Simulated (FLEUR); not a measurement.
Crystal: CsAu.

```xyz
2
Lattice="4.2580 0.0000 0.0000 0.0000 4.2580 0.0000 0.0000 0.0000 4.2580" Properties=species:S:1:pos:R:3 pbc="T T T"
Au    0.0000    0.0000    0.0000
Cs    2.1290    2.1290    2.1290
```

```yaml
Program: FLEUR MaX-R8.1 (later development tree)
Task: single point
Functional: PBEsol
Potentials_or_basis: all-electron
Basis: FLAPW
Kmax: 4.1 1/bohr
k_mesh: 6 × 6 × 6
Occupations: fermi-dirac, width 0.05 eV
Spin: no spin polarisation
Gmax: 12.7 1/bohr
Muffin-tin_radii: Au 2.66, Cs 2.66 bohr
lmax: Au 10, Cs 10
lnonsphr: Au 10, Cs 10
Local_orbitals_a_species: Au 5, Cs 6
Max_iterations: 60
Mixing_factor: 0.05
Mixer: Anderson
Mixer_history: 15
```

On this cell: largest force zero by symmetry; band gap on the k mesh 0.90 eV, indirect (least direct gap 1.53 eV).

The same run follows on a disturbed copy (atoms moved at random, drawn with an rms of 0.05 Å):

```
Au Cs
1.0
     4.25800    0.00000    0.00000
     0.00000    4.25800    0.00000
     0.00000    0.00000    4.25800
Au Cs
1 1
Direct
  0.99058 0.99502 0.00343
  0.50169 0.50580 0.48972
```

Task: What changes?

Result: The energy moves by +1.4 meV/atom; largest force 0.065 eV/Å; band gap on the k mesh 0.91 eV, indirect (least direct gap 1.55 eV).

Forces in eV/Å, atoms in the order of the input:
```
Au   0.035  0.034 -0.043
Cs  -0.035 -0.034  0.043
```

Caveats: spin-orbit coupling is left out, which moves the levels of the heavy elements.

A k mesh can miss the band edges.

Of two timed runs behind this (PBEsol single point; inputs of 2 atoms), the shorter needed 2.8 min of wall time and the longer 35 min, on one thread of AMD EPYC 7571. Launch command: `inpgen -f crystal.txt -profile fastHighL; fleur_MPI`. The hosts were shared with other jobs, which can slow a run.
